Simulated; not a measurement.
CuI: the effect of functional

The system is CuI.

```xyz
4
Lattice="4.0349 0.0000 0.0000 0.0000 4.0349 0.0000 0.0000 0.0000 6.4629" Properties=species:S:1:pos:R:3 pbc="T T T"
I     0.0000    2.0175    4.8022
I     2.0175    0.0000    1.6607
Cu    0.0000    0.0000    0.0000
Cu    2.0175    2.0175    0.0000
```

Measurements of this composition are mostly on another form, of space group No. 216.

The cell isn't the ideal one: volume scaled by 0.96.

Alike in all runs:

* Program: an electronic-structure code
* Task: single point
* Potentials or basis: all-electron LAPW, scalar-relativistic
* Cutoff: 264 eV (chosen from the basis error)
* Basis error allowed: 0.002 eV/atom
* k mesh: 7 × 7 × 4
* Occupations: fermi-dirac, width 0.05 eV
* Spin: no spin polarisation

```tsv
functional	gap on the mesh (eV)	pressure (GPa)	largest force (eV/Å)
LDA	1.48	-1.8	0.13
PBEsol	1.56	0.2	0.14
r2SCAN	?	?	?
```

Problem. What does the run with functional r2SCAN give?

Solution. gap on the mesh 2.18 eV; pressure 2.3 GPa; largest force 0.37 eV/Å.

Caveats: spin-orbit coupling is left out, which moves the levels of the heavy elements; this functional lacks dispersion, which binds the layers, so the pressure and a relaxed spacing across them are unreliable (some runs).

Wall times with 4 atoms in the input: PBEsol single point, 13 s; r2SCAN single point, 13 s; LDA single point, 15 s. They ran on 2 threads of Intel Xeon 6975P-C (Granite Rapids). Each time covers all that its run computed. The hosts were shared with other jobs. The program was a development build.
